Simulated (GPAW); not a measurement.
Here is a GPAW 26.7.0 calculation.

Contents of run.py:

```python
import numpy as np
from ase import Atoms
from ase.dft.bandgap import bandgap
from ase.io import write
from gpaw import GPAW, PW
from gpaw.response.df import DielectricFunction

atoms = Atoms(['Te', 'Cd'],
              cell=[[0.0, 3.205, 3.205],
                    [3.205, 0.0, 3.205],
                    [3.205, 3.205, 0.0]],
              scaled_positions=[[0.75, 0.75, 0.75],
                                [0.0, 0.0, 0.0]],
              pbc=True)

calc = GPAW(mode=PW(450),
            xc='PBE',
            kpts={'size': (6, 6, 6), 'gamma': True},
            occupations={'name': 'fermi-dirac', 'width': 0.001},
            nbands=18,
            convergence={'density': 1e-06},
            maxiter=150,
            txt='gpaw.txt')
atoms.calc = calc
energy = atoms.get_potential_energy()
calc.write('gs.gpw')
write('result.traj', atoms)
print(f'Energy: {energy:.6f} eV')
print('Fermi level:', round(calc.get_fermi_level(), 4), 'eV')
print(f'Gap: {bandgap(calc)[0]:.4f} eV, direct: {bandgap(calc, direct=True)[0]:.4f} eV')

for size in [(13, 13, 13), (18, 18, 18)]:
    name = 'x'.join(str(n) for n in size)
    dense = calc.fixed_density(kpts={'size': size, 'gamma': True},
                               nbands=35, convergence={'bands': 29, 'eigenstates': 1e-7},
                               update_fermi_level=True, txt=f'dense-{name}.txt')
    dense.write(f'{name}.gpw', mode='all')
    df = DielectricFunction(f'{name}.gpw', frequencies=np.array([0.0]), hilbert=False, eta=0.001,
                            ecut=80, nbands=29, intraband=False, txt=f'df-{name}.txt')
    for xc in ['RPA', 'LR0.1', 'LR0.2']:
        for direction in ['x', 'y', 'z', [0, 1, 1], [1, 0, 1], [1, 1, 0]]:
            e0, e = df.get_macroscopic_dielectric_constant(xc=xc, direction=direction)
            print(f'{name} {xc} {direction}: {e0:.4f} without, {e:.4f} with local fields')
```

Potentials or basis: GPAW PAW data sets (gpaw-data 1.2.1), pw.

The run is started by

```console
$ OMP_NUM_THREADS=1 python run.py
```

What does it give for the electronic dielectric tensor (diagonal)?

7.84.

What does it give for the band gap on the k mesh?

0.87 eV, direct.

Electronic dielectric tensor:
```
7.84 0.00 0.00
0.00 7.84 0.00
0.00 0.00 7.84
```

Caveat: the long-wavelength limit can be off by several per cent where d states take part; spin-orbit coupling is left out, which moves the levels of the heavy elements.

**The experiment to reproduce.**

From a printed reference work, data compilation, for a bulk crystal of CdTe at 0 K: band gap 1.607 eV.

A measured gap of CdTe is 1.607 eV (0 K; a printed reference work, data compilation); the calculated 0.87 eV misses it by -0.74 eV. Spin-orbit coupling on Cd, Te is left out. The value is that of PBE on a finite k mesh, which can miss the band edges, without temperature or zero-point motion. Semilocal functionals fall short of measured gaps as a rule.

Run time: a run of the GPAW calculation behind this (2 atoms in its input) needed 7.4 min of wall time on one thread of Intel Xeon at 2.7 GHz. The host was shared, so the time is rough.
